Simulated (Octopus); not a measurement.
**SnS under changes of volume**

One of the cells (24.389 Å³/atom); the others are scaled copies at fixed shape and fractional positions:

```
Sn S
1.0
     0.00000    2.90000    2.90000
     2.90000    0.00000    2.90000
     2.90000    2.90000    0.00000
Sn S
1 1
Cartesian
  2.9000 2.9000 2.9000
  0.0000 0.0000 0.0000
```

Measurements of this composition are mostly on another form, of space group No. 62.

- Program: Octopus 16.4
- Functional: PBEsol
- Potentials or basis: pseudodojo_pbesol (PseudoDojo 0.4, PBEsol)
- Grid spacing: 0.141 Å
- k mesh: 8 × 8 × 8
- Occupations: fermi-dirac, width 0.05 eV
- Spin: no spin polarisation

```csv
volume (Å³/atom),energy over the lowest point (meV/atom),gap on the mesh (eV)
22.926,7.22,0.73
23.413,1.71,0.71
23.901,0.00,0.68
24.389,1.21,0.66
24.877,5.31,0.62
25.365,11.09,0.53
25.852,?,?
```

Question: What does the run at 25.852 Å³/atom give?

Answer: Energy over the lowest point 19.39 meV/atom; gap on the mesh 0.44 eV.

Worked out: A Birch-Murnaghan fit of order 3 (a polynomial in V^(-2/3)) to the other rows has its minimum at 23.91 Å³/atom with B0 = V·E''(V) = 50 GPa (rough, since the energies scatter). It gives 18.59 meV/atom at 25.852 Å³/atom, against the run's 19.39. A parabola through the other rows of the gap, of slope -4.28 eV per unit of ln V there, extrapolates to 0.47 eV, against the run's 0.44.

Energies are extrapolated to zero smearing.

Caveats: spin-orbit coupling is left out, which moves the levels of the heavy elements.

A mesh can miss the band edges.

Cost: 7 timed runs behind this (PBEsol equation of state; inputs of 2 atoms) took 2.8 to 3.6 min of wall time each (median 2.9 min), on one thread of Intel Xeon Platinum 8488C (Sapphire Rapids). Launch command: `OMP_NUM_THREADS=1 octopus > out.log`. The hosts were shared with other jobs.
